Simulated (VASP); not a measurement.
Crystal: La2PdO4.

```
La Pd O
1.0
    -2.02750    2.02750    6.31000
     2.02750   -2.02750    6.31000
     2.02750    2.02750   -6.31000
La Pd O
2 1 4
Direct
  0.64900 0.64900 0.00000
  0.35100 0.35100 0.00000
  0.00000 0.00000 0.00000
  0.25000 0.75000 0.50000
  0.75000 0.25000 0.50000
  0.00000 0.50000 0.50000
  0.50000 0.00000 0.50000
```

* Program: VASP 6.6.1
* Task: single point
* Functional: PBE
* Potentials or basis: VASP PAW PBE potentials, release 64 (La, Pd, O)
* Cutoff: 520 eV
* k mesh: 9 × 9 × 9
* Occupations: fermi-dirac, width 0.05 eV
* Spin: no spin polarisation

On this cell: pressure 2.1 GPa; largest force 0.557 eV/Å; band gap on the k mesh none (metal or under the smearing width).

The same run follows on a disturbed copy (atoms moved at random, drawn with an rms of 0.05 Å):

```
La Pd O
1.0
    -2.02750    2.02750    6.31000
     2.02750   -2.02750    6.31000
     2.02750    2.02750   -6.31000
La Pd O
2 1 4
Direct
  0.63832 0.64925 0.99151
  0.35097 0.35033 0.00051
  0.99404 0.99907 0.99476
  0.25634 0.74689 0.49956
  0.75238 0.25614 0.51126
  0.99352 0.50106 0.49941
  0.51015 0.99420 0.50448
```

Problem. What changes?

Solution. The energy (extrapolated to zero smearing) moves by +8.1 meV/atom; pressure 2.3 GPa; largest force 1.073 eV/Å; band gap on the k mesh none (metal or under the smearing width).

Forces on the atoms (eV/Å):
```
La   0.018  0.277  0.670
La   0.008  0.012 -0.528
Pd   0.260  0.955  0.027
O    0.249 -0.167 -0.218
O   -0.288 -0.125 -0.054
O   -0.278  0.120  0.053
O    0.032 -1.072  0.049
```

Stress tensor (GPa, compression positive):
```
 3.07 -0.01 -0.14
-0.01  2.97 -0.32
-0.14 -0.32  0.93
```

Run times: of two timed runs behind this (PBE single point; inputs of 7 atoms), the shorter needed 12 min of wall time and the longer 61 min, on one MPI rank of AMD EPYC 9R45 (Zen 5). Launch command: `mpirun -np 1 vasp_std > vasp.out`. The hosts were shared with other jobs, which can slow a run.
